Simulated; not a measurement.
# Te2Pd (Merenskyite) (P-3m1): notebook

The runs below take Te2Pd (Merenskyite) through density of states, with PBEsol, PBEsol+U.

Everything below comes from runs of the program. Logs are shortened: lines on timing, memory, paths and dates and some standing lists are left out, and cuts for length are marked.

## Step 1: The structure

Symmetry: P-3m1, No. 164, trigonal system. The conventional cell has a = 4.037 Å, b = 4.037 Å, c = 5.126 Å, α = 90.00°, β = 90.00°, γ = 120.00°. Te (site symmetry 3m) has 3 Pd at 2.66 Å as nearest neighbours. Around Pd (site symmetry -3m) lie 6 Te at 2.66 Å.

## Step 2: Density of states, PBEsol

The input, input.yaml:

```yaml
crystal:
  lattice:
    - [4.0365, 0.0, 0.0]
    - [-2.01825, 3.4957115424, 0.0]
    - [0.0, 0.0, 5.1262]
  atoms:
    - { symbol: Te, position: [0.6666666667, 0.3333333333, 0.75] }
    - { symbol: Te, position: [0.3333333333, 0.6666666667, 0.25] }
    - { symbol: Pd, position: [0.0, 0.0, 0.0] }
kpoints:
  mp_grid: { grid: [8, 8, 5] }
scf:
  occupations: { method: fermi_dirac, width: 0.05 }
hamiltonian:
  xc: pbesol
  pseudopotentials: { kind: all_electron, lapw: { basis_error: 0.002 } }
output:
  forces: true
  stress: true
  eigenvalues: true
  dos: { projected: false, de: 0.1, e_range: [-20, 6] }
```

Potentials or basis: all-electron LAPW, scalar-relativistic.

Run with:

```console
$ dft run input.yaml --threads 2 --pin off --max-ram 8192MiB --backend cpu --events-out ev --progress --plain --runs-dir out
```

The program printed:

```text
Warning: RAYON_NUM_THREADS=2 ignored (pool sized by the plan → 2); use --threads N
LAPW: plane waves up to 8.346 Å⁻¹, error target 2.0e-3 eV per atom; small_component_spin mean_spin; Pd in spheres of 1.334 Å, 28 of its electrons in bands, Dirac shells []; Te in spheres of 1.326 Å, 24 of its electrons in bands, Dirac shells [] (how accurate: hamiltonian.pseudopotentials.lapw.basis_error, Limitations)
Engine: dft, x86_64-unknown-linux-gnu
Pseudopotentials: kind: all_electron
Pseudopotential: Te, LAPW, valence charge 24, lapw/all_electron/scalar/gaussian/Te, Koelling and Harmon's equation, gaussian nucleus
Pseudopotential: Pd, LAPW, valence charge 28, lapw/all_electron/scalar/gaussian/Pd, Koelling and Harmon's equation, gaussian nucleus
Functional definition: PBEsol
  exchange = pbesol_x
  correlation = pbesol_c
Crystal: 3 atoms, lattice volume = 72.333 Å³
Basis set: ecut = 265.4160518272136 eV, 745 PW (Γ), exchange–correlation at level 2
Bands: 46, of which v1, the nominal top of the filled ones, is band 38 counted from 1 (37 counted from 0)
Symmetry: 12 space group operations
Space group: P-3m1 (ITA 164), of the structure as read, at distance tolerance 4.2e-5 Å
k-points: 40 of 320
Non-local potential: Te, projectors of the file, none
Non-local potential: Pd, projectors of the file, none
Initial density: superposition of atomic densities (chi_scale 0.1, normalization cell, long waves kept (reshape's long-wave potential 0.00 eV rms))
Initial wavefunctions: plane waves of lowest kinetic energy (no species holds an atomic orbital)
Functional: x = pbesol(κ = 0.804, μ = 0.12345679012345678), c = pbesol(β = 0.046)
iter 1 solved again at ethr=9.84e-3 eV; its pass at ethr=1.00e-1 eV (dr2=7.48e0 eV) is discarded
SCF iter   1: F=—  HF=-506856.549091 eV  |F-HF|=—  |Δ(HF+E_count)|=         —  Δρ=7.13e-2  dr2=7.48e0  ethr=9.84e-3  ⟨swp⟩=2.0  Hψ=11787  notcnv=0
preconditioner: auto → LDOS  [insulator: Δε(μ)=0.314 eV  Ē_g=10.196 eV  σ=0.050 eV  W_gap=0.70  n_scr=22 (ndim 8)  ℏωp=20.5 eV  f_vac=0.051  D(μ)=0.70/eV (n_scr^D=2)  ε∞_Penn≈5.0  β→1.0]
SCF iter   2: F=—  HF=-506857.593149 eV  |F-HF|=—  |Δ(HF+E_count)|=    1.04e0  Δρ=4.86e-2  dr2=3.55e0  ethr=9.84e-3  ⟨swp⟩=3.0  Hψ=5355  notcnv=0
iter 3 solved again at ethr=3.85e-4 eV; its pass at ethr=4.67e-3 eV (dr2=2.92e-1 eV) is discarded
SCF iter   3: F=—  HF=-506853.532474 eV  |F-HF|=—  |Δ(HF+E_count)|=    4.06e0  Δρ=1.26e-2  dr2=2.92e-1  ethr=3.85e-4  ⟨swp⟩=2.0  Hψ=8902  notcnv=0
SCF iter   4: F=—  HF=-506853.450582 eV  |F-HF|=—  |Δ(HF+E_count)|=         —  Δρ=5.04e-3  dr2=4.44e-2  ethr=3.84e-4  ⟨swp⟩=2.0  Hψ=5380  notcnv=0
the basis was enlarged: its passes take 302.3 KiB over the memory plan, 2 of 2 planned eigensolver slots
SCF iter   5: F=—  HF=-506853.440472 eV  |F-HF|=—  |Δ(HF+E_count)|=   1.01e-2  Δρ=2.20e-3  dr2=7.01e-3  ethr=5.85e-5  ⟨swp⟩=2.0  Hψ=5457  notcnv=0
SCF iter   6: F=—  HF=-506853.438348 eV  |F-HF|=—  |Δ(HF+E_count)|=   2.12e-3  Δρ=1.22e-3  dr2=2.57e-3  ethr=9.22e-6  ⟨swp⟩=2.0  Hψ=5181  notcnv=0
SCF iter   7: F=—  HF=-506853.437575 eV  |F-HF|=—  |Δ(HF+E_count)|=   7.72e-4  Δρ=3.51e-4  dr2=2.04e-4  ethr=3.38e-6  ⟨swp⟩=2.0  Hψ=5181  notcnv=0
SCF iter   8: F=—  HF=-506853.437504 eV  |F-HF|=—  |Δ(HF+E_count)|=   7.09e-5  Δρ=2.44e-5  dr2=1.36e-6  ethr=2.68e-7  ⟨swp⟩=2.0  Hψ=5181  notcnv=0
SCF iter   9: F=—  HF=-506853.437504 eV  |F-HF|=—  |Δ(HF+E_count)|=   5.70e-7  Δρ=1.15e-5  dr2=1.64e-7  ethr=1.79e-9  ⟨swp⟩=2.0  Hψ=5182  notcnv=0
SCF iter  10: F=-506853.437504 eV  HF=-506853.437504 eV  |F-HF|=2.91e-10  |Δ(HF+E_count)|=   3.98e-8  Δρ=2.05e-6  dr2=3.41e-9  ethr=2.15e-10  ⟨swp⟩=2.0  Hψ=5181  notcnv=0
SCF 1 converged in 10 iterations: F = -506853.437504 eV  dr2 = 3.41e-9
SCF converged after 10 iterations
Free energy (F): -506853.437504 eV
Harris-Foulkes:  -506853.437504 eV  (|F-HF|=2.91e-10)
Internal energy: -506853.422526 eV  (E = F + TS)
E sigma→0 (E₀):  -506853.430015 eV
Entropy (-TS):   -0.014978 eV (-4.993 meV/atom)
Fermi energy:    15.237859 eV
--- Per-component energies (eV) ---
  E_band       = -5392.178291
  E_kinetic    = 533534.135445
  E_xc         = -13280.872520
  E_electrostatic = -1027106.685451  (all electrons and nuclei)
  E_smearing   = -0.014978  (= −TS)
  E_closure    = 0.000000  (closes the sum)
  E_atoms      = -506840.913817  (free atoms, spherical and without spin; not in F)
  Σ components = -506853.437504   (vs F -506853.437504, Δ=0.00e0)
  Basis errors (estimates in eV, not in F): energy 8.5e-4 per atom: plane waves 7.4e-4 (4.2e-4 summed), levels above the bands 1.1e-69, relativity 5.1e-8, radial functions 1.1e-4, core shells 1.5e-7; eigenvalues (radial functions only) 3.0e-6; not estimated: angular momenta, meshes, grids; target (lapw.basis_error) 2.0e-3; muffin-tin radii Pd 1.334 Å, Te 1.326 Å
--- Forces (eV/Å), atoms counted from 1 ---
  atom   1  Te    -0.00000000    -0.00000000    -0.70923802
  atom   2  Te     0.00000000     0.00000000     0.70923802
  atom   3  Pd     0.00000000     0.00000000     0.00000000
  max |Σ_I F_I| component: 0.00e0 eV/Å
--- Stress (GPa, compression-positive) ---
        2.727685      -0.000000       0.000000
       -0.000000       2.727685       0.000000
        0.000000       0.000000       1.927068
  P = ⅓ Tr σ = 2.4608 GPa (24.608 kbar)
--- Band table (eV; the first three rows and the last of 40) ---
  k-point 0: bands = ["-310.4703", "-310.4703", "-310.4174", "-310.4174", "-310.4034", "-144.5205", "-144.5205", "-94.6432", "-94.6429", "-94.6152", "-94.6152", "-94.6151", "-94.6151", "-70.0864", "-35.8923", "-35.8923", "-35.7683", "-22.0867", "-22.0867", "-22.0805", "-22.0753", "-22.0616", "-22.0616", "-22.0523", "-22.0523", "-22.0493", "-22.0493", "1.4819", "4.9031", "8.9524", "9.7469", "9.7469", "11.5503", "11.5503", "12.8246", "15.0181", "15.0181", "16.0741", "16.0741", "16.9851", "18.1490", "20.3739", "21.4956", "21.4956", "24.6631", "24.8993"]
  k-point 1: bands = ["-310.4703", "-310.4703", "-310.4174", "-310.4174", "-310.4034", "-144.5205", "-144.5205", "-94.6432", "-94.6429", "-94.6152", "-94.6152", "-94.6152", "-94.6152", "-70.0864", "-35.8923", "-35.8923", "-35.7683", "-22.0847", "-22.0847", "-22.0799", "-22.0757", "-22.0651", "-22.0651", "-22.0524", "-22.0524", "-22.0475", "-22.0475", "1.6676", "4.3317", "9.6537", "9.7758", "9.7758", "11.5393", "11.5393", "12.8853", "14.7363", "14.7363", "16.1436", "16.4620", "16.4620", "18.4744", "20.8728", "21.1465", "21.1465", "23.8457", "23.8457"]
  k-point 2: bands = ["-310.4703", "-310.4703", "-310.4174", "-310.4174", "-310.4034", "-144.5205", "-144.5205", "-94.6431", "-94.6430", "-94.6152", "-94.6152", "-94.6152", "-94.6152", "-70.0864", "-35.8923", "-35.8923", "-35.7683", "-22.0795", "-22.0795", "-22.0786", "-22.0769", "-22.0722", "-22.0722", "-22.0524", "-22.0524", "-22.0457", "-22.0457", "2.1590", "3.3752", "9.8237", "9.8237", "10.7695", "11.5235", "11.5235", "13.1596", "14.4225", "14.4225", "14.6894", "16.9971", "16.9971", "19.4261", "20.6478", "20.6478", "21.3502", "22.9194", "22.9194"]
  k-point 39: bands = ["-310.4703", "-310.4703", "-310.4174", "-310.4174", "-310.4034", "-144.5205", "-144.5205", "-94.6431", "-94.6430", "-94.6152", "-94.6152", "-94.6152", "-94.6152", "-70.0863", "-35.8946", "-35.8939", "-35.7680", "-22.0829", "-22.0826", "-22.0800", "-22.0704", "-22.0681", "-22.0676", "-22.0507", "-22.0492", "-22.0490", "-22.0460", "3.6484", "3.7650", "9.1886", "9.4919", "10.3941", "11.0291", "11.3793", "11.7185", "11.9046", "12.5214", "12.8182", "16.9956", "17.5373", "21.4317", "21.7487", "22.8182", "23.0717", "23.7621", "24.2643"]
```

Wall time 45 s (2 threads of Intel Xeon at 2.50GHz (Skylake/Cascade Lake), shared host); peak memory 0.48 GiB.

Results:

```
Free energy            : -506853.4375 eV
Pressure               : 2.5 GPa
Largest force          : 0.709 eV/Å
Band gap on the k mesh : none (metal or under the smearing width)
```

Forces on the atoms (eV/Å):
```
Te   0.000  0.000 -0.709
Te   0.000  0.000  0.709
Pd   0.000  0.000  0.000
```

Levels at points of the mesh, in eV from the Fermi level:
```
            k point  band 35  band 36  band 37  band 38  band 39  band 40  band 41  band 42
 (0.00, 0.00, 0.00)    -2.41    -0.22    -0.22     0.84     0.84     1.75     2.91     5.14
(0.00, -0.50, 0.00)    -3.41    -3.28    -3.02    -2.53     0.12     2.37     3.68     5.80
```

States per cell in windows of 0.5 eV (zero at the Fermi level; states under -8 eV left out):
```
from (eV)  total
     -8.0   0.00
     -7.5   0.00
     -7.0   0.00
     -6.5   0.51
     -6.0   1.69
     -5.5   1.81
     -5.0   1.88
     -4.5   1.37
     -4.0   2.72
     -3.5   1.75
     -3.0   1.70
     -2.5   1.37
     -2.0   1.06
     -1.5   0.93
     -1.0   0.73
     -0.5   0.36
      0.0   0.72
      0.5   0.99
      1.0   0.94
      1.5   1.22
      2.0   0.24
      2.5   0.00
      3.0   0.01
      3.5   0.12
      4.0   0.78
      4.5   0.88
      5.0   0.95
      5.5   1.06
```

Caveat: the cell's inner coordinates are idealised or old, which leaves forces on the atoms.

## Step 3: Density of states, PBEsol+U

Edit input.yaml of step 2 so:

```diff
@@ -16,2 +16,6 @@
   pseudopotentials: { kind: all_electron, lapw: { basis_error: 0.002 } }
+  hubbard:
+    sites: [{ species: Pd, l: d, u_eff: 2 }]
+    double_counting: fll
+    projectors: ortho-atomic
 output:
@@ -21 +25,2 @@
   dos: { projected: false, de: 0.1, e_range: [-20, 6] }
+  hubbard: {}
```

Potentials or basis: all-electron LAPW, scalar-relativistic.

Run with:

```console
$ dft run input.yaml --threads 2 --pin off --max-ram 8192MiB --backend cpu --events-out ev --progress --plain --runs-dir out
```

Run time: 55 s. Hardware: 2 threads of Intel Xeon at 2.50GHz (Skylake/Cascade Lake), shared host; peak memory 0.54 GiB.

Results (log left out):

* Free energy: -506852.7850 eV
* Pressure: 2.4 GPa
* Largest force: 0.732 eV/Å
* Band gap on the k mesh: none (metal or under the smearing width)

Forces on the atoms (eV/Å):
```
Te   0.000  0.000 -0.732
Te   0.000  0.000  0.732
Pd   0.000  0.000  0.000
```

Stress tensor (GPa, compression positive):
```
2.87 0.00 0.00
0.00 2.87 0.00
0.00 0.00 1.44
```

Levels at points of the mesh, in eV from the Fermi level:
```csv
k point,band 34,band 35,band 36,band 37,band 38,band 39,band 40,band 41,band 42,band 43
"(0.00, 0.00, 0.00)",-4.25,-2.75,-0.14,-0.14,0.82,0.82,1.80,2.99,5.26,6.36
"(0.00, -0.50, 0.00)",-3.93,-3.45,-3.20,-2.95,-2.71,0.11,2.39,3.80,5.91,6.31
```

States per cell in windows of 0.5 eV (zero at the Fermi level; states under -8 eV left out):
```
from (eV)  total
     -8.0   0.00
     -7.5   0.00
     -7.0   0.05
     -6.5   1.11
     -6.0   1.62
     -5.5   2.26
     -5.0   1.50
     -4.5   3.41
     -4.0   1.17
     -3.5   1.24
     -3.0   1.48
     -2.5   1.08
     -2.0   0.99
     -1.5   0.86
     -1.0   0.73
     -0.5   0.39
      0.0   0.71
      0.5   0.98
      1.0   0.91
      1.5   1.25
      2.0   0.28
      2.5   0.00
      3.0   0.00
      3.5   0.05
      4.0   0.66
      4.5   0.93
      5.0   0.77
      5.5   1.24
```

Caveat: the cell's inner coordinates are idealised or old, which leaves forces on the atoms; U without spin polarisation on a metal has little footing; the U is typed as a test and isn't derived for this compound. The run has no spin-orbit coupling, so splittings on Te are missing.
